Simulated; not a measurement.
# CsHgF3: Wannier functions and tight-binding models, part 2 of 3

Aim: build maximally localised Wannier functions for CsHgF3 from several sets of trial orbitals, and check spreads and centres, and how well the models interpolate the bands. Plan: PBE, anion s p, 4×4×4; PBE, anion s p, 6×6×6; PBE, anion p, 4×4×4; PBE, metal d and anion p, 4×4×4; PBE, metal d, 4×4×4; r2SCAN, anion s p, 4×4×4; r2SCAN, metal d and anion p, 4×4×4 (level, trial orbitals, Wannier mesh).

Plane waves, PAW; no spin-orbit coupling unless a run is so named. The steps go on from the part before.

## Step 4: PBE, anion p, 4×4×4

Contents of input.yaml:

```yaml
crystal:
  lattice:
    - [4.585370176, 0.0, 0.0]
    - [0.0, 4.585370176, 0.0]
    - [0.0, 0.0, 4.585370176]
  atoms:
    - { symbol: Cs, position: [0.0, 0.0, 0.0] }
    - { symbol: Hg, position: [0.5, 0.5, 0.5] }
    - { symbol: F, position: [0.0, 0.5, 0.5] }
    - { symbol: F, position: [0.5, 0.0, 0.5] }
    - { symbol: F, position: [0.5, 0.5, 0.0] }
kpoints:
  mp_grid: { grid: [4, 4, 4] }
  band_path:
    path:
      - [[0.0, 0.0, 0.0], [-6.363364760364e-53, 0.5, 3.500135340717e-36], [0.5, 0.5, -1.916324099043e-34], [0.0, 0.0, 0.0], [0.5, 0.5, 0.5], [-6.363364760364e-53, 0.5, 3.500135340717e-36]]
      - [[0.5, 0.5, 0.5], [0.5, 0.5, -1.916324099043e-34]]
    npoints: 10
hamiltonian:
  xc: pbe
scf:
  occupations: { method: fixed }
  n_extra_bands: 6
output:
  forces: false
  stress: false
  eigenvalues: true
  wannier:
    kmesh: [4, 4, 4]
    projections: [{ species: F, l: p, shell: 2 }]
    minimise: true
    write_hr: true
    conv_tol: 1.0e-08
    max_iter: 3000
```

Command:

```console
$ dft run input.yaml --threads 2 --pin off --max-ram 20275MiB --backend cpu --events-out ev --progress --plain --runs-dir out
```

What it wrote:

```text
scf.n_extra_bands = 6 over 25 filled bands (N_el = 50.0): the run solves 31 bands
[... 10 set-up lines as earlier in the session ...]
Crystal: 5 atoms, lattice volume = 96.410 Å³
Basis set: ecut = 420 eV, 1863 PW (Γ)
Bands: 31, of which v1, the nominal top of the filled ones, is band 25 counted from 1 (24 counted from 0)
[... 2 set-up lines as earlier in the session ...]
k-points: 10 of 64
[... 10 set-up lines as earlier in the session ...]
SCF iter   1: F=—  HF=-21910.857242 eV  |F-HF|=—  |Δ(HF+E_count)|=         —  Δρ=5.82e-4  dr2=1.36e-4  ethr=1.77e-3  ⟨swp⟩=4.7  Hψ=1088  notcnv=0  defer=32
preconditioner: auto → Resta (q_TF=auto, 2.445 Å⁻¹)  ε∞=3.9  [insulator: Δε(μ)=0.670 eV  Ē_g=14.365 eV  n_scr=26 (ndim 8)  ℏωp=24.5 eV  f_vac=0.072  ε∞_Penn≈3.9]
SCF iter   2: F=—  HF=-21910.859411 eV  |F-HF|=—  |Δ(HF+E_count)|=   2.17e-3  Δρ=4.33e-4  dr2=8.90e-5  ethr=2.72e-7  ⟨swp⟩=3.1  Hψ=783  notcnv=0  defer=37
SCF iter   3: F=—  HF=-21910.859453 eV  |F-HF|=—  |Δ(HF+E_count)|=   4.23e-5  Δρ=2.09e-4  dr2=1.46e-5  ethr=1.78e-7  ⟨swp⟩=2.0  Hψ=371  notcnv=0  defer=32
SCF iter   4: F=—  HF=-21910.859548 eV  |F-HF|=—  |Δ(HF+E_count)|=   9.45e-5  Δρ=1.11e-4  dr2=7.86e-6  ethr=2.91e-8  ⟨swp⟩=2.0  Hψ=525  notcnv=0  defer=35
SCF iter   5: F=—  HF=-21910.859546 eV  |F-HF|=—  |Δ(HF+E_count)|=   1.43e-6  Δρ=4.77e-5  dr2=1.59e-6  ethr=1.57e-8  ⟨swp⟩=2.1  Hψ=406  notcnv=0  defer=35
SCF iter   6: F=—  HF=-21910.859546 eV  |F-HF|=—  |Δ(HF+E_count)|=   3.10e-7  Δρ=1.33e-5  dr2=1.23e-7  ethr=3.18e-9  ⟨swp⟩=2.0  Hψ=384  notcnv=0  defer=35
SCF iter   7: F=-21910.859546 eV  HF=-21910.859546 eV  |F-HF|=3.66e-9  |Δ(HF+E_count)|=   2.78e-8  Δρ=2.72e-6  dr2=5.46e-9  ethr=2.00e-10  ⟨swp⟩=8.5  Hψ=1117  notcnv=0
SCF 1 converged in 7 iterations: F = -21910.859546 eV  dr2 = 5.46e-9
NSCF: frozen V_eff on 62 k-points
NSCF: frozen V_eff on 13 k-points
the Wannier pass solved 13 of the 64 points of its mesh, and has the states at the others by symmetry: states obtained by the crystal's operations at points that were solved too leave a residual of 3.71e-13 eV (read by the count's bands and the next), within 4.17e-6 eV
SCF converged after 7 iterations
Free energy (F): -21910.859546 eV
Harris-Foulkes:  -21910.859546 eV  (|F-HF|=3.66e-9)
Internal energy: -21910.859546 eV  (E = F + TS)
E sigma→0 (E₀):  -21910.859546 eV
Fermi energy:    5.576527 eV
--- Per-component energies (eV) ---
  E_band       = -603.921039
  E_kinetic    = 1363.382210
  E_local      = -5785.567272  (includes V_loc(G=0)·N_el)
  E_nonlocal   = 327.645297
  E_hartree    = 2421.541639
  E_xc         = -632.998349
  E_vxc        = -694.001339  (∫ρ·V_xc dr)
  E_paw        = -15612.616374  (= ΣΔE_a)
  E_vpaw       = -658.468784  (= ΣTr[D̂ρ^β])
  E_aug_tail   = 0.007293  (compensation charges beyond the density's cutoff)
  E_ewald      = -3992.253990
  E_smearing   = -0.000000  (= −TS)
  E_closure    = 0.000000  (closes the sum)
  Σ components = -21910.859546   (vs F -21910.859546, Δ=0.00e0)
--- Band table (eV; the first three rows and the last of 10) ---
  k-point 0: bands = ["-106.7149", "-55.2566", "-55.2566", "-55.2566", "-15.8313", "-15.5494", "-15.5494", "-13.4634", "-0.4758", "-0.4758", "-0.4758", "1.1786", "1.1786", "1.1786", "1.6637", "1.6637", "1.9745", "1.9745", "1.9745", "3.2363", "3.2363", "3.2363", "3.4832", "3.4832", "3.4832", "6.2456", "12.2276", "12.2276", "13.5425", "14.9108", "14.9108"]
  k-point 1: bands = ["-106.7149", "-55.2567", "-55.2566", "-55.2566", "-15.7767", "-15.5541", "-15.5484", "-13.4781", "-0.5501", "-0.4383", "-0.4383", "0.2220", "1.0930", "1.0930", "1.1813", "1.6649", "1.9376", "1.9376", "2.9542", "3.1749", "3.2591", "3.2591", "3.3614", "3.5580", "3.5580", "7.3982", "12.5113", "12.5695", "13.9644", "14.4200", "14.4200"]
  k-point 2: bands = ["-106.7149", "-55.2568", "-55.2566", "-55.2566", "-15.7093", "-15.5712", "-15.5475", "-13.4928", "-0.7547", "-0.4034", "-0.4034", "-0.2973", "1.0388", "1.0388", "1.1839", "1.6661", "1.8795", "1.8795", "2.8525", "3.1157", "3.2031", "3.2031", "3.5913", "3.7072", "3.7072", "8.8113", "11.9404", "12.9529", "14.1206", "14.1206", "15.0102"]
  k-point 9: bands = ["-106.7149", "-55.2567", "-55.2567", "-55.2567", "-15.5488", "-15.5488", "-15.5488", "-13.4763", "-1.0048", "-1.0048", "-1.0048", "-0.6205", "-0.6205", "-0.3267", "1.0078", "1.0078", "1.0078", "3.5846", "3.5846", "3.5846", "3.8904", "3.8904", "3.8904", "5.5765", "5.5765", "11.1087", "11.7240", "11.7240", "11.7240", "16.4995", "16.4995"]
Wannier search: line search 1 of at most 3000: gauge-dependent spread (as the search counts it) 0.2221225 Å², largest recent change 1.1e-1 Å² and fall left 1.8e-5 Å² against conv_tol 1.0e-8 Å², 0 stops escaped
```

It took 3 s on 2 threads of AMD EPYC 7R13 (Zen 3), shared host; peak memory 0.57 GiB.

wannier.win names the bands that the functions span: combinations of 9-25 (counted from 1; 25 are filled). Combinations are drawn from entangled bands, so such a model needn't follow any one band.

The head of wannier.spreads.toml:

```toml
omega_i_ang2 = 14.845376559832989
omega_d_ang2 = 0.0000000000000000000014748450874250493
omega_od_ang2 = 0.22210207292162018
omega_total_ang2 = 15.067478632754609
least_projectability = 0.6997910942138732
b_vectors_match_mmn = true
n_iter = 7
converged = true
rejected_fitted_steps = 0
```

The functions (centres in Å, on-site energies from the top of the filled bands):

| n | x | y | z | spread (Å²) | on-site (eV) | nearest atoms | distance (Å) |
| --- | --- | --- | --- | --- | --- | --- | --- |
| 1 | 0.000 | 2.293 | 2.293 | 1.262 | -2.170 | F3 | 0.00 |
| 2 | 0.000 | 2.293 | 2.293 | 2.498 | -2.954 | F3 | 0.00 |
| 3 | 0.000 | 2.293 | 2.293 | 1.262 | -2.170 | F3 | 0.00 |
| 4 | 2.293 | 0.000 | 2.293 | 1.262 | -2.170 | F4 | 0.00 |
| 5 | 2.293 | 0.000 | 2.293 | 1.262 | -2.170 | F4 | 0.00 |
| 6 | 2.293 | 0.000 | 2.293 | 2.498 | -2.954 | F4 | 0.00 |
| 7 | 2.293 | 2.293 | 0.000 | 2.498 | -2.954 | F5 | 0.00 |
| 8 | 2.293 | 2.293 | 0.000 | 1.262 | -2.170 | F5 | 0.00 |
| 9 | 2.293 | 2.293 | 0.000 | 1.262 | -2.170 | F5 | 0.00 |

The largest hoppings ⟨m, 0|H|n, R⟩, one of each Hermitian pair (signs follow the phases of the functions):

| m | n | R | distance (Å) | t (eV) |
| --- | --- | --- | --- | --- |
| 2 | 7 | 0 0 0 | 3.24 | -0.532 |
| 7 | 2 | 1 0 -1 | 3.24 | -0.532 |
| 2 | 6 | 0 0 0 | 3.24 | -0.532 |
| 6 | 2 | 1 -1 0 | 3.24 | -0.532 |
| 7 | 6 | 0 1 -1 | 3.24 | -0.532 |
| 6 | 7 | 0 0 0 | 3.24 | -0.532 |
| 7 | 6 | 0 1 0 | 3.24 | 0.532 |
| 2 | 7 | 0 0 1 | 3.24 | 0.532 |

Interpolated bands at the corners of the path, eV from the top of the filled bands (the lowest 1 left out):

| point | e2 | e3 | e4 | e5 | e6 | e7 | e8 | e9 |
| --- | --- | --- | --- | --- | --- | --- | --- | --- |
| Γ | -3.60 | -3.60 | -2.34 | -2.34 | -2.34 | -2.09 | -2.09 | -2.09 |
| X | -3.70 | -2.72 | -2.65 | -2.46 | -2.37 | -2.37 | -1.87 | -1.87 |
| M | -3.54 | -2.22 | -2.22 | -2.09 | -2.01 | -2.01 | -2.00 | -0.27 |
| Γ | -3.60 | -3.60 | -2.34 | -2.34 | -2.34 | -2.09 | -2.09 | -2.09 |
| R | -1.99 | -1.99 | -1.99 | -1.69 | -1.69 | -1.69 | -0.27 | -0.27 |
| X | -3.70 | -2.72 | -2.65 | -2.46 | -2.37 | -2.37 | -1.87 | -1.87 |
| R | -1.99 | -1.99 | -1.99 | -1.69 | -1.69 | -1.69 | -0.27 | -0.27 |
| M | -3.54 | -2.22 | -2.22 | -2.09 | -2.01 | -2.01 | -2.00 | -0.27 |

Along the path each interpolated band stays within 0.52, 0.91, 0.33, 0.11, 0.05, 0.10, 0.20, 0.68, 0.43 eV of the nearest computed level, from the lowest band up.

## Step 5: PBE, metal d and anion p, 4×4×4

Edit input.yaml of step 4 so:

```diff
@@ -29,3 +29,3 @@
     kmesh: [4, 4, 4]
-    projections: [{ species: F, l: p, shell: 2 }]
+    projections: [{ species: Hg, l: d, shell: 5 }, { species: F, l: p, shell: 2 }]
     minimise: true
@@ -34 +34,5 @@
     max_iter: 3000
+  write_density: true
+  write_potential: true
+  elf: true
+  volumetric_format: npy
```

Command:

```console
$ dft run input.yaml --threads 2 --pin off --max-ram 20275MiB --backend cpu --events-out ev --progress --plain --runs-dir out
```

What it wrote:

```text
scf.n_extra_bands = 6 over 25 filled bands (N_el = 50.0): the run solves 31 bands
[... 10 set-up lines as earlier in the session ...]
Crystal: 5 atoms, lattice volume = 96.410 Å³
Basis set: ecut = 420 eV, 1863 PW (Γ)
Bands: 31, of which v1, the nominal top of the filled ones, is band 25 counted from 1 (24 counted from 0)
[... 2 set-up lines as earlier in the session ...]
k-points: 10 of 64
[... 10 set-up lines as earlier in the session ...]
SCF iter   1: F=—  HF=-21910.857242 eV  |F-HF|=—  |Δ(HF+E_count)|=         —  Δρ=5.82e-4  dr2=1.36e-4  ethr=1.77e-3  ⟨swp⟩=4.7  Hψ=1088  notcnv=0  defer=32
preconditioner: auto → Resta (q_TF=auto, 2.445 Å⁻¹)  ε∞=3.9  [insulator: Δε(μ)=0.670 eV  Ē_g=14.365 eV  n_scr=26 (ndim 8)  ℏωp=24.5 eV  f_vac=0.072  ε∞_Penn≈3.9]
SCF iter   2: F=—  HF=-21910.859411 eV  |F-HF|=—  |Δ(HF+E_count)|=   2.17e-3  Δρ=4.33e-4  dr2=8.90e-5  ethr=2.72e-7  ⟨swp⟩=3.1  Hψ=783  notcnv=0  defer=37
SCF iter   3: F=—  HF=-21910.859453 eV  |F-HF|=—  |Δ(HF+E_count)|=   4.23e-5  Δρ=2.09e-4  dr2=1.46e-5  ethr=1.78e-7  ⟨swp⟩=2.0  Hψ=371  notcnv=0  defer=32
SCF iter   4: F=—  HF=-21910.859548 eV  |F-HF|=—  |Δ(HF+E_count)|=   9.45e-5  Δρ=1.11e-4  dr2=7.86e-6  ethr=2.91e-8  ⟨swp⟩=2.0  Hψ=525  notcnv=0  defer=35
SCF iter   5: F=—  HF=-21910.859546 eV  |F-HF|=—  |Δ(HF+E_count)|=   1.43e-6  Δρ=4.77e-5  dr2=1.59e-6  ethr=1.57e-8  ⟨swp⟩=2.1  Hψ=406  notcnv=0  defer=35
SCF iter   6: F=—  HF=-21910.859546 eV  |F-HF|=—  |Δ(HF+E_count)|=   3.10e-7  Δρ=1.33e-5  dr2=1.23e-7  ethr=3.18e-9  ⟨swp⟩=2.0  Hψ=384  notcnv=0  defer=35
SCF iter   7: F=-21910.859546 eV  HF=-21910.859546 eV  |F-HF|=3.66e-9  |Δ(HF+E_count)|=   2.78e-8  Δρ=2.72e-6  dr2=5.46e-9  ethr=2.00e-10  ⟨swp⟩=8.5  Hψ=1117  notcnv=0
SCF 1 converged in 7 iterations: F = -21910.859546 eV  dr2 = 5.46e-9
NSCF: frozen V_eff on 62 k-points
NSCF: frozen V_eff on 13 k-points
the Wannier pass solved 13 of the 64 points of its mesh, and has the states at the others by symmetry: states obtained by the crystal's operations at points that were solved too leave a residual of 3.71e-13 eV (read by the count's bands and the next), within 4.17e-6 eV
SCF converged after 7 iterations
Free energy (F): -21910.859546 eV
Harris-Foulkes:  -21910.859546 eV  (|F-HF|=3.66e-9)
Internal energy: -21910.859546 eV  (E = F + TS)
E sigma→0 (E₀):  -21910.859546 eV
Fermi energy:    5.576527 eV
--- Per-component energies (eV) ---
  E_band       = -603.921039
  E_kinetic    = 1363.382210
  E_local      = -5785.567272  (includes V_loc(G=0)·N_el)
  E_nonlocal   = 327.645297
  E_hartree    = 2421.541639
  E_xc         = -632.998349
  E_vxc        = -694.001339  (∫ρ·V_xc dr)
  E_paw        = -15612.616374  (= ΣΔE_a)
  E_vpaw       = -658.468784  (= ΣTr[D̂ρ^β])
  E_aug_tail   = 0.007293  (compensation charges beyond the density's cutoff)
  E_ewald      = -3992.253990
  E_smearing   = -0.000000  (= −TS)
  E_closure    = 0.000000  (closes the sum)
  Σ components = -21910.859546   (vs F -21910.859546, Δ=0.00e0)
--- Band table (eV; the first three rows and the last of 10) ---
  k-point 0: bands = ["-106.7149", "-55.2566", "-55.2566", "-55.2566", "-15.8313", "-15.5494", "-15.5494", "-13.4634", "-0.4758", "-0.4758", "-0.4758", "1.1786", "1.1786", "1.1786", "1.6637", "1.6637", "1.9745", "1.9745", "1.9745", "3.2363", "3.2363", "3.2363", "3.4832", "3.4832", "3.4832", "6.2456", "12.2276", "12.2276", "13.5425", "14.9108", "14.9108"]
  k-point 1: bands = ["-106.7149", "-55.2567", "-55.2566", "-55.2566", "-15.7767", "-15.5541", "-15.5484", "-13.4781", "-0.5501", "-0.4383", "-0.4383", "0.2220", "1.0930", "1.0930", "1.1813", "1.6649", "1.9376", "1.9376", "2.9542", "3.1749", "3.2591", "3.2591", "3.3614", "3.5580", "3.5580", "7.3982", "12.5113", "12.5695", "13.9644", "14.4200", "14.4200"]
  k-point 2: bands = ["-106.7149", "-55.2568", "-55.2566", "-55.2566", "-15.7093", "-15.5712", "-15.5475", "-13.4928", "-0.7547", "-0.4034", "-0.4034", "-0.2973", "1.0388", "1.0388", "1.1839", "1.6661", "1.8795", "1.8795", "2.8525", "3.1157", "3.2031", "3.2031", "3.5913", "3.7072", "3.7072", "8.8113", "11.9404", "12.9529", "14.1206", "14.1206", "15.0102"]
  k-point 9: bands = ["-106.7149", "-55.2567", "-55.2567", "-55.2567", "-15.5488", "-15.5488", "-15.5488", "-13.4763", "-1.0048", "-1.0048", "-1.0048", "-0.6205", "-0.6205", "-0.3267", "1.0078", "1.0078", "1.0078", "3.5846", "3.5846", "3.5846", "3.8904", "3.8904", "3.8904", "5.5765", "5.5765", "11.1087", "11.7240", "11.7240", "11.7240", "16.4995", "16.4995"]
Wannier search: line search 1 of at most 3000: gauge-dependent spread (as the search counts it) 0.4188788 Å², largest recent change 1.0e-1 Å² and fall left 4.6e-5 Å² against conv_tol 1.0e-8 Å², 0 stops escaped
```

It took 3.5 s on 2 threads of AMD EPYC 7R13 (Zen 3), shared host; peak memory 0.59 GiB.

wannier.win, as written (k points left out):

```
! dft wannier90 interface
! projections by site (counted from 0) and shell: 1 5D, 2 2P, 3 2P, 4 2P
! states of the run's bands (counted from 1): combinations of 9-25
! their least projectability: 0.7863
num_bands = 14
num_wann  = 14
num_iter  = 2000
conv_tol = 1e-8
conv_window = 5
guiding_centres = true
write_hr = true

begin unit_cell_cart
Ang
  4.585370176  0.0  0.0
  0.0  4.585370176  0.0
  0.0  0.0  4.585370176
end unit_cell_cart

begin atoms_frac
Cs  0.0  0.0  0.0
Hg  0.5  0.5  0.5
F  0.0  0.5  0.5
F  0.5  0.0  0.5
F  0.5  0.5  0.0
end atoms_frac

mp_grid = 4 4 4
```

wannier.win names the bands that the functions span: combinations of 9-25 (counted from 1; 25 are filled). Combinations are drawn from entangled bands, so such a model needn't follow any one band.

The head of wannier.spreads.toml:

```toml
omega_i_ang2 = 15.02226513749789
omega_d_ang2 = 0.0000000000000000000016283090144256393
omega_od_ang2 = 0.4187948143365544
omega_total_ang2 = 15.441059951834443
least_projectability = 0.7863444461793705
b_vectors_match_mmn = true
n_iter = 8
converged = true
rejected_fitted_steps = 0
```

The functions (centres in Å, on-site energies from the top of the filled bands):

| n | x | y | z | spread (Å²) | on-site (eV) | nearest atoms | distance (Å) |
| --- | --- | --- | --- | --- | --- | --- | --- |
| 1 | 2.293 | 2.293 | 2.293 | 1.072 | -3.812 | Hg2 | 0.00 |
| 2 | 2.293 | 2.293 | 2.293 | 1.182 | -4.245 | Hg2 | 0.00 |
| 3 | 2.293 | 2.293 | 2.293 | 1.182 | -4.245 | Hg2 | 0.00 |
| 4 | 2.293 | 2.293 | 2.293 | 1.072 | -3.812 | Hg2 | 0.00 |
| 5 | 2.293 | 2.293 | 2.293 | 1.182 | -4.245 | Hg2 | 0.00 |
| 6 | 0.000 | 2.293 | 2.293 | 1.005 | -2.362 | F3 | 0.00 |
| 7 | 0.000 | 2.293 | 2.293 | 1.240 | -3.700 | F3 | 0.00 |
| 8 | 0.000 | 2.293 | 2.293 | 1.005 | -2.362 | F3 | 0.00 |
| 9 | 2.293 | 0.000 | 2.293 | 1.005 | -2.362 | F4 | 0.00 |
| 10 | 2.293 | 0.000 | 2.293 | 1.005 | -2.362 | F4 | 0.00 |
| 11 | 2.293 | 0.000 | 2.293 | 1.240 | -3.700 | F4 | 0.00 |
| 12 | 2.293 | 2.293 | 0.000 | 1.240 | -3.699 | F5 | 0.00 |
| 13 | 2.293 | 2.293 | 0.000 | 1.005 | -2.362 | F5 | 0.00 |
| 14 | 2.293 | 2.293 | 0.000 | 1.005 | -2.362 | F5 | 0.00 |

The largest hoppings ⟨m, 0|H|n, R⟩, one of each Hermitian pair (signs follow the phases of the functions):

| m | n | R | distance (Å) | t (eV) |
| --- | --- | --- | --- | --- |
| 1 | 12 | 0 0 0 | 2.29 | -1.171 |
| 1 | 12 | 0 0 1 | 2.29 | 1.171 |
| 4 | 11 | 0 1 0 | 2.29 | -1.014 |
| 4 | 11 | 0 0 0 | 2.29 | 1.014 |
| 4 | 7 | 1 0 0 | 2.29 | 1.014 |
| 4 | 7 | 0 0 0 | 2.29 | -1.014 |
| 1 | 7 | 1 0 0 | 2.29 | -0.586 |
| 1 | 7 | 0 0 0 | 2.29 | 0.586 |

Interpolated bands at the corners of the path, eV from the top of the filled bands (the lowest 6 left out):

| point | e7 | e8 | e9 | e10 | e11 | e12 | e13 | e14 |
| --- | --- | --- | --- | --- | --- | --- | --- | --- |
| Γ | -3.60 | -3.60 | -2.34 | -2.34 | -2.34 | -2.09 | -2.09 | -2.09 |
| X | -3.70 | -2.72 | -2.46 | -2.37 | -2.37 | -1.99 | -1.87 | -1.87 |
| M | -3.08 | -2.22 | -2.22 | -2.04 | -2.01 | -2.01 | -2.00 | 0.00 |
| Γ | -3.60 | -3.60 | -2.34 | -2.34 | -2.34 | -2.09 | -2.09 | -2.09 |
| R | -1.99 | -1.99 | -1.99 | -1.69 | -1.69 | -1.69 | 0.00 | 0.00 |
| X | -3.70 | -2.72 | -2.46 | -2.37 | -2.37 | -1.99 | -1.87 | -1.87 |
| R | -1.99 | -1.99 | -1.99 | -1.69 | -1.69 | -1.69 | 0.00 | 0.00 |
| M | -3.08 | -2.22 | -2.22 | -2.04 | -2.01 | -2.01 | -2.00 | 0.00 |

Along the path each interpolated band stays within 0.16, 0.03, 0.03, 0.03, 0.02, 0.02, 0.01, 0.02, 0.02, 0.01, 0.01, 0.02 and so on, 0.03 at most for the rest, eV of the nearest computed level, from the lowest band up.

## Step 6: PBE, metal d, 4×4×4

Edit input.yaml of step 5 so:

```diff
@@ -29,3 +29,3 @@
     kmesh: [4, 4, 4]
-    projections: [{ species: Hg, l: d, shell: 5 }, { species: F, l: p, shell: 2 }]
+    projections: [{ species: Hg, l: d, shell: 5 }]
     minimise: true
@@ -34,5 +34 @@
     max_iter: 3000
-  write_density: true
-  write_potential: true
-  elf: true
-  volumetric_format: npy
```

Command:

```console
$ dft run input.yaml --threads 2 --pin off --max-ram 20275MiB --backend cpu --events-out ev --progress --plain --runs-dir out
```

What it wrote (excerpt; [...] marks lines left out):

```text
scf.n_extra_bands = 6 over 25 filled bands (N_el = 50.0): the run solves 31 bands
[...]
[... 5 set-up lines as earlier in the session ...]
[...]
SCF converged after 7 iterations
Free energy (F): -21910.859546 eV
[...]
E sigma→0 (E₀):  -21910.859546 eV
Fermi energy:    5.576527 eV
[...]
--- Band table (eV; the first three rows and the last of 10) ---
[...]
Wannier search: line search 1 of at most 3000: gauge-dependent spread (as the search counts it) 0.1932658 Å², largest recent change 1.1e-2 Å² and fall left 3.2e-6 Å² against conv_tol 1.0e-8 Å², 0 stops escaped
```

Wall time 2.7 s (2 threads of AMD EPYC 7R13 (Zen 3), shared host); peak memory 0.57 GiB.

wannier.win names the bands that the functions span: combinations of 9-25 (counted from 1; 25 are filled). Combinations are drawn from entangled bands, so such a model needn't follow any one band.

The head of wannier.spreads.toml:

```toml
omega_i_ang2 = 13.613410509510349
omega_d_ang2 = 0.00000000000000000000008408348460445338
omega_od_ang2 = 0.1932612318991159
omega_total_ang2 = 13.806671741409465
least_projectability = 0.7795468833855712
b_vectors_match_mmn = true
n_iter = 7
converged = true
rejected_fitted_steps = 0
```

The functions (centres in Å, on-site energies from the top of the filled bands):

| n | x | y | z | spread (Å²) | on-site (eV) | nearest atoms | distance (Å) |
| --- | --- | --- | --- | --- | --- | --- | --- |
| 1 | 2.293 | 2.293 | 2.293 | 3.179 | -4.816 | Hg2 | 0.00 |
| 2 | 2.293 | 2.293 | 2.293 | 2.483 | -4.623 | Hg2 | 0.00 |
| 3 | 2.293 | 2.293 | 2.293 | 2.483 | -4.623 | Hg2 | 0.00 |
| 4 | 2.293 | 2.293 | 2.293 | 3.179 | -4.815 | Hg2 | 0.00 |
| 5 | 2.293 | 2.293 | 2.293 | 2.483 | -4.623 | Hg2 | 0.00 |

The largest hoppings ⟨m, 0|H|n, R⟩, one of each Hermitian pair (signs follow the phases of the functions):

| m | n | R | distance (Å) | t (eV) |
| --- | --- | --- | --- | --- |
| 1 | 1 | 0 0 1 | 4.59 | 0.317 |
| 4 | 4 | 0 1 0 | 4.59 | 0.236 |
| 4 | 4 | 1 0 0 | 4.59 | 0.236 |
| 1 | 4 | 0 1 0 | 4.59 | 0.139 |
| 4 | 1 | 0 1 0 | 4.59 | 0.139 |
| 4 | 1 | 1 0 0 | 4.59 | -0.139 |
| 1 | 4 | 1 0 0 | 4.59 | -0.139 |
| 4 | 4 | 1 1 0 | 6.48 | -0.108 |

Interpolated bands at the corners of the path, eV from the top of the filled bands:

| point | e1 | e2 | e3 | e4 | e5 |
| --- | --- | --- | --- | --- | --- |
| Γ | -4.40 | -4.40 | -4.40 | -3.91 | -3.91 |
| X | -4.54 | -4.54 | -4.39 | -4.06 | -3.91 |
| M | -5.93 | -5.04 | -4.75 | -4.75 | -3.63 |
| Γ | -4.40 | -4.40 | -4.40 | -3.91 | -3.91 |
| R | -5.93 | -5.93 | -4.56 | -4.56 | -4.56 |
| X | -4.54 | -4.54 | -4.39 | -4.06 | -3.91 |
| R | -5.93 | -5.93 | -4.56 | -4.56 | -4.56 |
| M | -5.93 | -5.04 | -4.75 | -4.75 | -3.63 |

Along the path each interpolated band stays within 0.46, 0.27, 0.05, 0.28, 0.36 eV of the nearest computed level, from the lowest band up.

[end of part 2 of 3]
